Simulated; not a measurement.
Sc3InN:

```
In Sc N
1.0
     4.44820    0.00000    0.00000
     0.00000    4.44820    0.00000
     0.00000    0.00000    4.44820
In Sc N
1 3 1
Cartesian
  0.0000 0.0000 0.0000
  2.2241 0.0000 2.2241
  0.0000 2.2241 2.2241
  2.2241 2.2241 0.0000
  2.2241 2.2241 2.2241
```

```yaml
Program: an electronic-structure code
Task: relaxation of cell and atoms
Functional: PBEsol
Potentials_or_basis: built-in PAW
Cutoff: "420 eV (not typed: the program's choice for these potentials)"
k_mesh: 5 × 5 × 5
Occupations: fermi-dirac, width 0.05 eV
Spin: no spin polarisation
```

At the start: volume 17.60 Å³/atom.

Task: Where does the relaxation end?

Result: It ends after 6 steps and the volume is 17.23 Å³/atom (-2.1 %); space group Pm-3m (No. 221, to 0.05 Å).

Step by step:
```csv
step,energy change (eV),largest force (eV/Å),volume (Å³)
1,0.0000,0.0000,88.01
2,-0.0133,0.0000,85.34
3,-0.0154,0.0000,86.18
4,-0.0141,0.0000,86.18
5,-0.0141,0.0000,86.14
6,-0.0141,0.0000,86.14
```

Final structure:
```
In Sc N
1.0
     4.41633    0.00000    0.00000
     0.00000    4.41633    0.00000
     0.00000    0.00000    4.41633
In Sc N
1 3 1
Direct
  0.00000 0.00000 0.00000
  0.50000 0.00000 0.50000
  0.00000 0.50000 0.50000
  0.50000 0.50000 0.00000
  0.50000 0.50000 0.50000
```

Caveat: the plane-wave basis is chosen anew once the cell has moved, so the energies of steps on either side of that aren't comparable; the PAW data sets come from PBE, with cores solved anew for the run's functional, which leaves a small shift of forces and pressure.

The PBEsol cell relaxation behind this (5 atoms in its input) needed 7.4 s (wall time) on 2 threads of Arm Neoverse V1, with a peak memory of 0.38 GiB. Launch command: `dft run input.yaml --threads 2 --pin off --max-ram 5632MiB --backend cpu --events-out ev --progress --plain --runs-dir out`. The host was shared, so the time is rough. The program was a development build.
